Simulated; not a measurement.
**VInO4 (Cmcm): the band gap by level of theory**

All numbers come from an electronic-structure code. Calculated for a static, non-magnetic cell.

The cell is VInO4 (Cmcm) from a database of computed structures; cell and atoms were relaxed with r2SCAN. The symmetry is Cmcm (No. 63, orthorhombic); conventional cell a = 5.745 Å, b = 8.523 Å, c = 6.644 Å, 13.55 Å³ an atom. Around V lie 4 O at 1.66–1.77 Å; around In lie 6 O at 2.14–2.18 Å; around O lie 1 V at 1.66 Å and 1 In at 2.14 Å; around O lie 1 V at 1.77 Å and 2 In at 2.18 Å.

Relaxed lattice by functional, symmetry kept:
```csv
functional,k mesh,a (Å),b (Å),c (Å),volume (Å³/atom)
PBE,6×6×4,5.792,8.697,6.741,14.15
r2SCAN,6×6×4,5.745,8.523,6.644,13.55
```

On this one geometry the levels give:

| level | k mesh | gap (eV) | kind | edges | least direct gap (eV) |
| --- | --- | --- | --- | --- | --- |
| PBE | 6×6×4 | 3.17 | direct | Y | 3.17 |
| PBE+SOC | 6×6×4 | 3.17 | direct | Y | 3.17 |
| r2SCAN | 6×6×4 | 3.60 | direct | Y | 3.60 |
| HSE06 | 4×4×2 | 4.71 | direct | Y | 4.71 |
| PBE0 | 4×4×2 | 5.48 | direct | Y | 5.48 |

PBE: smearing of 0.02 eV; the others have fixed occupations.
Wave cutoffs: 420 eV, 500 eV (r2SCAN).

With HSE06 the gap is 4.71 eV and direct, at Y. Spin-orbit coupling changes the PBE gap by 0.00 eV, to 3.17 eV.

r2SCAN covers 28 % of the step from PBE to HSE06. Spin-orbit coupling moves the least or the direct gap by up to 0.01 eV, so it can be left out where a tenth of an eV counts. All these functionals give a gap of the same kind, direct.

Only the levels marked +SOC include spin-orbit coupling.

The meshes of the hybrids are coarse, so their gaps aren't converged to the digits shown.

Cost: 7 timed runs behind this (inputs of 12 atoms) took 6.4 to 69 s of wall time each (median 16 s), on one NVIDIA H100 GPU, with 2 threads of AMD EPYC 7R13 (Zen 3). For example: r2SCAN single point, 6.4 s; PBE band structure, 9.2 s; PBE relaxation, 16 s; r2SCAN relaxation, 19 s; HSE06 single point, 63 s; PBE0 single point, 69 s. Each time covers all that its run computed. The hosts were shared, so the times are rough. The program was a development build.
